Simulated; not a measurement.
Crystal: CdBr2.

```
CELL_PARAMETERS angstrom
1.97500 1.14027 6.22333
-1.97500 1.14027 6.22333
0.00000 -2.28053 6.22333
ATOMIC_POSITIONS crystal
Cd 0.00000 0.00000 0.00000
Br 0.75000 0.75000 0.75000
Br 0.25000 0.25000 0.25000
```

Base run:

```yaml
Program: an electronic-structure code
Functional: PBEsol
Potentials_or_basis: built-in PAW
Cutoff: "420 eV (not typed: the program's choice for these potentials)"
k_mesh: 5 × 5 × 5
Occupations: fermi-dirac, width 0.05 eV
Spin: no spin polarisation
```

Its results: band gap on the k mesh 2.74 eV, indirect (least direct gap 2.92 eV); pressure 0.6 GPa; largest force 0.012 eV/Å.

The run is repeated on the same cell with these changes: functional from PBEsol to LDA. What comes out?

Band gap on the k mesh 2.56 eV, indirect (least direct gap 2.74 eV); pressure -1.4 GPa; largest force 0.161 eV/Å.

LDA binds more tightly than PBEsol, so the same cell stands under less pressure.

Caveats: the cell's inner coordinates are idealised or old, which leaves forces on the atoms; the PAW data sets come from PBE, with cores solved anew for the run's functional, which leaves a small shift of forces and pressure.

Wall times with 3 atoms in the input: PBEsol band structure, 3.4 s; LDA band structure, 4.8 s. They ran on 2 threads of Intel Xeon Platinum 8259CL (Skylake/Cascade Lake). The times give a sense of scale, and aren't a controlled comparison. The hosts were shared, so the times are rough. The program was a development build.
